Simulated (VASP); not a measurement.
The system is MgO2.

```xyz
12
Lattice="4.8286 0.0000 0.0000 0.0000 4.8286 0.0000 0.0000 0.0000 4.8286" Properties=species:S:1:pos:R:3 pbc="T T T"
Mg    0.0000    0.0000    0.0000
Mg    2.4143    0.0000    2.4143
Mg    2.4143    2.4143    0.0000
Mg    0.0000    2.4143    2.4143
O     2.8461    4.3968    0.4318
O     4.3968    0.4318    2.8461
O     0.4318    2.8461    4.3968
O     1.9825    1.9825    1.9825
O     2.8461    2.8461    2.8461
O     4.3968    1.9825    0.4318
O     0.4318    4.3968    1.9825
O     1.9825    0.4318    4.3968
```

The cell is a database's computed one.

Base run:

```yaml
Program: VASP 6.6.1
Functional: PBEsol
Potentials_or_basis: VASP PAW PBE potentials, release 64 (Mg, O)
Cutoff: 520 eV
k_mesh: 6 × 6 × 6
Occupations: fermi-dirac, width 0.05 eV
Spin: no spin polarisation
```

Its results: band gap on the k mesh 3.85 eV, indirect (least direct gap 3.98 eV).

Q: The run is repeated on the same cell with these changes: functional from PBEsol to RPBE. What comes out?

A: Band gap on the k mesh 4.05 eV, indirect (least direct gap 4.18 eV).

Wall time of the runs with 12 atoms in the input: RPBE band structure, 2.6 min; PBEsol band structure, 2.7 min. They ran on one MPI rank of Intel Xeon 6975P-C (Granite Rapids). Launch command: `mpirun -np 1 vasp_std > vasp.out`. The times give a sense of scale, and aren't a controlled comparison. The hosts were shared with other jobs, which can slow a run.
